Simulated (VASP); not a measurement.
Runs of VASP 6.6.1 on Sr3SnO. It takes space group Pm-3m (No. 221, cubic). Conventional cell: a = 5.120 Å, b = 5.120 Å, c = 5.120 Å, α = 90.00°, β = 90.00°, γ = 90.00°. Around Sn (site symmetry m-3m) lie 12 Sr at 3.62 Å. Sr (site symmetry 4/mmm) has 2 O at 2.56 Å as nearest neighbours. Around O (site symmetry m-3m) lie 6 Sr at 2.56 Å. 

```csv
level,gap on the mesh (eV),pressure (GPa),relaxed volume (Å³/atom)
RPBE+D3,none,0.0,(a)
revPBE+D3,none,0.0,27.33
PBEsol+D4,none,0.0,26.11
revPBE+D4,none,0.0,(c)
RPBE+D4,none,0.0,27.78
revPBE+D3(BJ),none,0.0,26.76
RPBE+D3(BJ),none,0.0,21.10
PBEsol+rVV10,none,0.0,(b)
```

Alike in all rows: task relaxation of cell and atoms; potentials or basis VASP PAW PBE potentials, release 64 (Sn_d, Sr_sv, O); no spin polarisation; cell relaxed; k mesh 5 × 5 × 5; cutoff (eV) 600; smearing fermi-dirac 0.05 eV.

Q: Estimate the missing entries.

A: (a) 28.15; (b) 26.33; (c) 27.60.

Caveats: the PAW data sets were made with another functional, which shifts forces and pressure a little; pairwise dispersion overbinds metals, which lowers pressure and volume; the volume moved by over 15 % at a fixed basis, so the end points are rough (some runs); the volume moved by -21 % from the deposited cell, more than functionals usually miss (some runs).

A k mesh can miss the band edges, and the runs leave out spin-orbit coupling on Sn, Sr.

A gap of «none» marks a metal or a gap under the smearing width.

Cost: 8 timed runs behind this (inputs of 5 atoms) took 60 s to 5.3 min of wall time each (median 92 s), on one MPI rank of Intel Xeon Platinum 8488C (Sapphire Rapids). Of these: revPBE+D3(BJ) cell relaxation, 60 s; PBEsol+D4 cell relaxation, 80 s; RPBE+D4 cell relaxation, 97 s; revPBE+D4 cell relaxation, 5.3 min. This isn't a like-for-like benchmark. The hosts were shared with other jobs, which can slow a run.
